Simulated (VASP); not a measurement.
# Nb: core-level shifts with a core hole

Nb, slab, 20 atoms in the cell. PBE, core levels, final state with a core hole; PAW potentials Nb_sv (PBE set).

Element with the hole: Nb; Shell: 3d; Electrons taken from the shell: 0.25; Excited electron: added to the valence; Cell repeated: 2 × 2 × 1.

## Input

INCAR:
```
  GGA = PE
  PREC = Accurate
  ENCUT = 350
  EDIFF = 1E-5
  LREAL = Auto
  LASPH = True
  ALGO = Normal
  NELM = 120
  LWAVE = False
  LCHARG = False
  ISMEAR = 0
  SIGMA = 0.05
  ICORELEVEL = 2
  CLNT = 1
  CLN = 3
  CLL = 2
  CLZ = 0.25
  NBANDS = 148
```

KPOINTS:
```
k-points
0
Gamma
  3 3 1
```

POSCAR.step1:
```
Nb
1.0
    5.7640918825      0.0000000000      0.0000000000
   -1.9213639608      5.4344379433      0.0000000000
    0.0000000000      0.0000000000     24.4127226284
Nb Nb
1 19
Direct
    0.2500000000      0.2500000000      0.5000000000
    0.2500000000      0.2500000000      0.3072168604
    0.2500000000      0.7500000000      0.3072168604
    0.7500000000      0.2500000000      0.3072168604
    0.7500000000      0.7500000000      0.3072168604
    0.0000000000      0.0000000000      0.4036084302
    0.0000000000      0.5000000000      0.4036084302
    0.5000000000      0.0000000000      0.4036084302
    0.5000000000      0.5000000000      0.4036084302
    0.2500000000      0.7500000000      0.5000000000
    0.7500000000      0.2500000000      0.5000000000
    0.7500000000      0.7500000000      0.5000000000
    0.0000000000      0.0000000000      0.5963915698
    0.0000000000      0.5000000000      0.5963915698
    0.5000000000      0.0000000000      0.5963915698
    0.5000000000      0.5000000000      0.5963915698
    0.2500000000      0.2500000000      0.6927831396
    0.2500000000      0.7500000000      0.6927831396
    0.7500000000      0.2500000000      0.6927831396
    0.7500000000      0.7500000000      0.6927831396
```

POSCAR.step2:
```
Nb
1.0
    5.7640918825      0.0000000000      0.0000000000
   -1.9213639608      5.4344379433      0.0000000000
    0.0000000000      0.0000000000     24.4127226284
Nb Nb
1 19
Direct
    0.0000000000      0.0000000000      0.4036084302
    0.2500000000      0.2500000000      0.3072168604
    0.2500000000      0.7500000000      0.3072168604
    0.7500000000      0.2500000000      0.3072168604
    0.7500000000      0.7500000000      0.3072168604
    0.0000000000      0.5000000000      0.4036084302
    0.5000000000      0.0000000000      0.4036084302
    0.5000000000      0.5000000000      0.4036084302
    0.2500000000      0.2500000000      0.5000000000
    0.2500000000      0.7500000000      0.5000000000
    0.7500000000      0.2500000000      0.5000000000
    0.7500000000      0.7500000000      0.5000000000
    0.0000000000      0.0000000000      0.5963915698
    0.0000000000      0.5000000000      0.5963915698
    0.5000000000      0.0000000000      0.5963915698
    0.5000000000      0.5000000000      0.5963915698
    0.2500000000      0.2500000000      0.6927831396
    0.2500000000      0.7500000000      0.6927831396
    0.7500000000      0.2500000000      0.6927831396
    0.7500000000      0.7500000000      0.6927831396
```

POSCAR.step3:
```
Nb
1.0
    5.7640918825      0.0000000000      0.0000000000
   -1.9213639608      5.4344379433      0.0000000000
    0.0000000000      0.0000000000     24.4127226284
Nb Nb
1 19
Direct
    0.2500000000      0.2500000000      0.3072168604
    0.2500000000      0.7500000000      0.3072168604
    0.7500000000      0.2500000000      0.3072168604
    0.7500000000      0.7500000000      0.3072168604
    0.0000000000      0.0000000000      0.4036084302
    0.0000000000      0.5000000000      0.4036084302
    0.5000000000      0.0000000000      0.4036084302
    0.5000000000      0.5000000000      0.4036084302
    0.2500000000      0.2500000000      0.5000000000
    0.2500000000      0.7500000000      0.5000000000
    0.7500000000      0.2500000000      0.5000000000
    0.7500000000      0.7500000000      0.5000000000
    0.0000000000      0.0000000000      0.5963915698
    0.0000000000      0.5000000000      0.5963915698
    0.5000000000      0.0000000000      0.5963915698
    0.5000000000      0.5000000000      0.5963915698
    0.2500000000      0.2500000000      0.6927831396
    0.2500000000      0.7500000000      0.6927831396
    0.7500000000      0.2500000000      0.6927831396
    0.7500000000      0.7500000000      0.6927831396
```

Commands (each step's output is kept before the next begins):
```
cat potpaw_PBE.64/Nb_sv/POTCAR potpaw_PBE.64/Nb_sv/POTCAR > POTCAR
cp POSCAR.step1 POSCAR
mpirun -np 4 vasp_std > vasp.out
rm WAVECAR CHG
cp POSCAR.step2 POSCAR
mpirun -np 4 vasp_std > vasp.out
rm WAVECAR CHG
cp POSCAR.step3 POSCAR
mpirun -np 4 vasp_std > vasp.out
```

## Result

Nb 3d binding energy by site (the hole sits on the first atom of each POSCAR):

| Site | Against the first (eV) |
|---|---|
| first atom of POSCAR.step1 | 0.00 |
| first atom of POSCAR.step2 | 0.06 |
| first atom of POSCAR.step3 | 0.38 |

VASP 6.6.1 took 1565 s on 4 cores (Intel Xeon Platinum 8375C @ 2.90GHz (Ice Lake)), a shared host.
